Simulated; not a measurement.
Level of theory: DFT PBE, scalar-relativistic, plane waves, PAW. All cells share a 420 eV cutoff and Γ-centred k meshes spaced at most about 0.3 Å⁻¹ (about 0.25 or finer for metals, 2π included). No spin polarisation.

All energies are static (0 K, no zero-point motion).

Two relaxed structures of ZrRe2:

A.

```xyz
6
Lattice="2.8435 0.0000 0.0000 -1.4218 2.4626 0.0000 0.0000 0.0000 14.5161" Properties=species:S:1:pos:R:3 pbc="T T T"
Zr    0.0000    0.0000    3.6290
Zr    0.0000    0.0000   10.8871
Re    0.0000    1.6417    1.0473
Re    1.4218    0.8209    8.3054
Re    1.4218    0.8209   13.4689
Re    0.0000    1.6417    6.2108
```

B.

```xyz
3
Lattice="-1.6090 1.6090 4.9278 1.6090 -1.6090 4.9278 1.6090 1.6090 -4.9278" Properties=species:S:1:pos:R:3 pbc="T T T"
Zr    0.0000    0.0000    0.0000
Re    0.0000    0.0000    6.6539
Re    0.0000    0.0000    3.2017
```

Task: Which is lower in energy, and by how much?

Result: B is lower, by 249 meV/atom. A has space group P6_3/mmc (No. 194), 16.9 Å³/atom and no gap on its mesh; B has the MoSi2 (C11b) type, space group I4/mmm (No. 139), 17.0 Å³/atom and no gap. Counting all near atoms (those within 1.25 times the shortest distance at each site; a plus sign parts nearer from farther groups), A has Zr 12, Re 12 and B has Zr 8+6, Re 8+5. In A, Zr is surrounded by 6 Zr at 2.84 Å and 6 Re at 3.06 Å; around Re lie 3 Re at 2.66 Å, 6 Re at 2.84 Å and 3 Zr at 3.06 Å. In B, Zr is surrounded by 8 Re at 2.86 Å, 2 Re at 3.20 Å and 4 Zr at 3.22 Å; Re is surrounded by 4 Re at 2.71 Å, 4 Zr at 2.86 Å, 1 Zr at 3.20 Å, 4 Re at 3.22 Å and 1 Re at 3.45 Å. Both come from invented guesses. The lowest form computed isn't among them: it has the hexagonal Laves (C14) type, space group P6_3/mmc (No. 194), 17.6 Å³/atom, is reached from a cell as deposited in COD and lies 292 meV/atom below the best shown.

These runs have no spin–orbit coupling, which can matter for Re. Cells relaxed within their symmetry can be saddle points. Some candidate types were left out of the draw beforehand, so a known form may be missing.
